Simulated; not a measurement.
## CuTe₂Cl: the gap from level to level

A database entry relaxed whole under r2SCAN at zero pressure (P2_1/c, No. 14):

```xyz
16
Lattice="8.1974 0.0000 0.0219 0.0000 5.0980 0.0000 -5.5897 0.0000 11.0085" Properties=species:S:1:pos:R:3 pbc="T T T"
Cu    0.0103    1.8325    2.7381
Cu    5.3923    4.3815    2.7881
Cu    2.5974    3.2655    8.2923
Cu   -2.7846    0.7165    8.2424
Te    1.4173    3.5853    3.9148
Te    3.9852    1.0363    1.6114
Te    1.1904    1.5127    7.1157
Te   -1.3775    4.0617    9.4191
Te    3.9718    2.6520    3.9724
Te    1.4307    0.1030    1.5538
Te   -1.3641    2.4460    7.0581
Te    1.1770    4.9950    9.4766
Cl    6.7920    3.1090    1.4243
Cl   -1.3895    0.5600    4.1019
Cl   -4.1843    1.9890    9.6062
Cl    3.9971    4.5380    6.9285
```

Its volume is 28.79 Å³ an atom, +5.1 % against the entry's 27.39, a cell as deposited in COD (1976).

Single points on this cell with plane-wave PAW DFT (r2SCAN 500 eV, hybrids 420 eV; fermi-dirac occupations of width 0.020 eV; no moments): r2SCAN on a 4×6×4 Γ-centred mesh; r2SCAN with spin-orbit coupling on a 2×2×2 Γ-centred mesh; HSE06 on a 2×4×2 Γ-centred mesh; PBE0 on a 2×4×2 Γ-centred mesh.

Problem. What does each level give for gap and charges?

Solution. The runs give:

| level | gap (eV), or kind | pressure (GPa) | Bader charge of Cu (e) | Bader charge of Te (e) | Bader charge of Cl (e) |
| --- | --- | --- | --- | --- | --- |
| r2SCAN | 0.72 | 0.0 | +0.46 | +0.10 | -0.66 |
| r2SCAN with spin-orbit coupling | 0.69 | 0.1 | +0.46 | +0.10 | -0.66 |
| HSE06 | 1.33 | 0.1 | +0.42 | +0.12 | -0.67 |
| PBE0 | 2.00 | 0.0 | +0.42 | +0.13 | -0.67 |

Under r2SCAN the gap is 0.72 eV, over mesh and band path. HSE06 moves it by +0.61 eV and PBE0 by +1.28 eV; PBE0 keeps its exact exchange at long range, which widens the gap over HSE06's by 0.67 eV on their common mesh. Spin-orbit coupling moves the r2SCAN gap by -0.03 eV. The charge on Cu goes from +0.46 to +0.42 e under HSE06.

Caveats: the relaxation kept the start's symmetry; HSE06 is read on its mesh and at the zone's corners, PBE0 on its mesh alone; hybrid pressures are good to a few tenths of a GPa; no dispersion correction, so weakly bound layers or chains stand too far apart and gaps read wide; pressure is positive in compression.

Cost: 5 timed runs behind this (inputs of 16 atoms) took 70 s to 6.4 min of wall time each (median 2.3 min), on 6 threads of AMD EPYC 9R45 (Zen 5). Launch command: `dft run input.yaml --threads 6 --pin off --max-ram 14336MiB --backend cpu --events-out ev --progress --plain --runs-dir out`. The hosts were shared, so the times are rough. The program was a development build.
